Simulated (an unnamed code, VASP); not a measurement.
**One calculation of CuO (Tenorite), two programs**

```
Cu O
1.0
     2.32891   -1.70190    0.00000
     2.32891    1.70190    0.00000
    -0.85478    0.00000    5.02548
Cu O
2 2
Cartesian
  0.7371 -0.8401 2.5127
  1.1645 0.8401 0.0000
  1.6311 0.2822 3.7877
  2.0585 -0.2822 1.2750
```

Change from the starting cell: volume scaled by 0.98.

Alike in both runs: task single point; functional LDA; k mesh 10 × 10 × 5; occupations fermi-dirac, width 0.05 eV; no spin polarisation.

|  | VASP | unnamed code |
| --- | --- | --- |
| version | VASP 6.6.1 | unnamed code |
| potentials or method | VASP PAW LDA potentials, release 64 (Cu, O), cutoff 520 eV | all-electron LAPW, scalar-relativistic |

```tsv
	VASP	unnamed code	unnamed code less VASP
gap on the k mesh at the Fermi level (eV)	none	none	-
pressure (GPa)	-5.3	-6.0	-0.69
largest component of the traceless stress (GPa)	2.49	2.83	+0.339
rms of the force components (eV/Å)	0.448	0.443	-0.0054
```

Atom by atom the forces differ by 0.020 eV/Å (rms over components). A gap of «none» marks a metal or a gap that the smearing closes. The unnamed code ran all-electron here, so the differences hold the error of VASP's frozen core and of both bases.

Caveats: the run has no spin polarisation; semilocal functionals often make such compounds metallic where correlation or magnetic order opens a gap, which also shifts bond lengths.

Time and hardware:

|  | VASP | unnamed code |
| --- | --- | --- |
| wall time | not given | 81 s |
| run on | 1 core | 2 threads |
| processor | AMD EPYC 9R45 (Zen 5) | AMD EPYC 7R43 (Zen 3) |
| launch command | `mpirun -np 1 vasp_std > vasp.out` | `dft run input.yaml --threads 2 --pin off --max-ram 6144MiB --backend cpu --events-out ev --progress --plain --runs-dir out` |

Each time is that of a single run on a host shared with other jobs, which can slow it. A time includes anything else that the run computed. The unnamed code was a development build. These times show the scale of the cost.
